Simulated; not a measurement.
**Cs2Se: a single-point run**

Wanted: a converged single-point run for Cs2Se, and a check of what comes out. The structure is shown as the input types it.

Method: density functional or hybrid calculation with the settings of its input, plane waves (as first typed).

1 further run of the same task is left out (for a known fault of the program).

**1. The structure to begin with**

It takes space group Fdd2 (No. 43, orthorhombic). Conventional cell: a = 10.764 Å, b = 19.530 Å, c = 5.508 Å, α = 90.00°, β = 90.00°, γ = 90.00°. Cs (site symmetry 1) has 4 Se at 3.53 to 3.91 Å and 4 Cs at 3.83 to 4.04 Å as nearest neighbours. Se (site symmetry 2) has 8 Cs at 3.53 to 3.91 Å as nearest neighbours.

Coordinates:

```
CELL_PARAMETERS angstrom
0.00000 9.76508 2.75382
5.38199 0.00000 2.75382
5.38199 9.76508 0.00000
ATOMIC_POSITIONS crystal
Cs 0.56779 0.33896 0.30226
Cs 0.33896 0.56779 0.79099
Cs 0.45901 0.94774 0.91104
Cs 0.94774 0.45901 0.68221
Se 0.96965 0.96965 0.03035
Se 0.21965 0.21965 0.28035
```

**2. Input and run**

input.yaml reads:

```yaml
crystal:
  lattice:
    - [0.0, 9.7650848887, 2.7538152391]
    - [5.3819859181, 0.0, 2.7538152391]
    - [5.3819859181, 9.7650848887, 0.0]
  atoms:
    - { symbol: Cs, position: [0.5677861811, 0.3389611734, 0.3022633935] }
    - { symbol: Cs, position: [0.3389611734, 0.5677861811, 0.790989252] }
    - { symbol: Cs, position: [0.459010748, 0.9477366065, 0.9110388266] }
    - { symbol: Cs, position: [0.9477366065, 0.459010748, 0.6822138189] }
    - { symbol: Se, position: [0.9696526455, 0.9696526455, 0.0303473545] }
    - { symbol: Se, position: [0.2196526455, 0.2196526455, 0.2803473545] }
kpoints:
  mp_grid: { grid: [4, 4, 4] }
hamiltonian:
  xc: pbe
scf:
  occupations: { method: fixed }
  n_extra_bands: 5
  max_iter: 88
output:
  forces: true
  stress: true
  eigenvalues: true
basis:
  ecutrho_ratio: 1
```

Started as:

```
$ dft run input.yaml --threads 4 --pin off --max-ram 4608MiB --backend cpu --events-out ev --progress --plain --runs-dir out
```

**Question.** How will this run end, and is anything wrong with its input?

This run ends as converged, with warnings (cutoff below recommended). Its log warns: «basis.ecutrho_ratio = 1 (ecutrho = 420 eV) is below the records' recommended 1680 eV»

Look at the input: basis.ecutrho_ratio is 1. The density cutoff must be at least four times the energy cutoff of the waves.

The test: delete basis.ecutrho_ratio (the default then holds).

Cost: of two timed runs behind this (inputs of 6 atoms), the shorter needed 7.3 s of wall time and the longer 11 s, on 4 threads of Arm Neoverse N1. Among them: PBE single point, 11 s. The hosts were shared with other jobs. The program was a development build.
